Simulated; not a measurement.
This WCl4 structure is the end of a relaxation. It was relaxed at this level from a Materials Project cell.

Level of theory: DFT PBE, scalar-relativistic, plane waves, PAW. Cutoff 420 eV, Γ-centred mesh, Gaussian smearing, no spin polarisation.

```cif
data_structure
_symmetry_space_group_name_H-M 'P 1'
_symmetry_Int_Tables_number 1
_cell_length_a 7.4939
_cell_length_b 7.4939
_cell_length_c 8.8112
_cell_angle_alpha 125.609
_cell_angle_beta 125.609
_cell_angle_gamma 51.464
_cell_volume 295.35
loop_
_atom_site_label
_atom_site_type_symbol
_atom_site_fract_x
_atom_site_fract_y
_atom_site_fract_z
_atom_site_occupancy
W1 W 0.79540 0.20460 0.00000 1
W2 W 0.20460 0.79540 0.00000 1
Cl1 Cl 0.34080 0.34080 0.84411 1
Cl2 Cl 0.80898 0.80898 0.81287 1
Cl3 Cl 0.76010 0.23570 0.73800 1
Cl4 Cl 0.23570 0.76010 0.73800 1
Cl5 Cl 0.76430 0.23990 0.26200 1
Cl6 Cl 0.23990 0.76430 0.26200 1
Cl7 Cl 0.19102 0.19102 0.18713 1
Cl8 Cl 0.65920 0.65920 0.15589 1
```

The zero of energy is the elements' standard structures at the same level (Cl₂ as a molecule); no fitted shifts are applied.

(1) What space group does it have?

(2) What is its formation energy per atom?

(3) Is it a metal?

## Answers

(1) C2/m (No. 12). Conventional cell: a = 13.502 Å, b = 6.507 Å, c = 8.811 Å, β = 130.3°. W has 4 Cl at 2.30–2.38 Å, 2 Cl at 2.53 Å and 1 W at 2.66 Å; Cl on a site of symmetry m has 2 W at 2.53 Å and 7 Cl at 3.27–3.29 Å; around Cl on a second site of symmetry m lie 2 W at 2.38 Å and 6 Cl at 3.27–3.39 Å; around Cl on a site of symmetry 1 lie 1 W at 2.30 Å, 1 Cl at 3.09 Å and 5 Cl at 3.29–3.41 Å.

(2) −0.892 eV/atom. It lies below the elements, which doesn't yet make it stable against other compounds or structures.

(3) No, the gap on the 8×8×6 mesh is 0.34 eV.

The last run used an 8×8×6 mesh (in the run's order of axes) for its 10-atom cell and Gaussian smearing of 0.02 eV. Weakly bound directions are ill-defined at this level, which has no dispersion term. These runs have no spin–orbit coupling, which can matter for W. Kohn–Sham gaps at this level usually fall short of measured ones. Small gaps are read on the mesh alone, and bands can cross between its points. A structure relaxed within its symmetry needn't be a true minimum.

Wall time of the runs with 10 atoms in the input, where recorded: PBE single point, 8.7 s; PBE cell relaxation (2 runs), 2.5 to 17 min each. They ran on one thread of Intel Xeon 6975P-C (Granite Rapids). Launch command: `dft run input.yaml --threads 1 --pin off --max-ram 2560MiB --backend cpu --events-out ev --progress --plain --runs-dir out`. The times give a sense of scale, and aren't a controlled comparison. The hosts were shared, and the program was a development build.
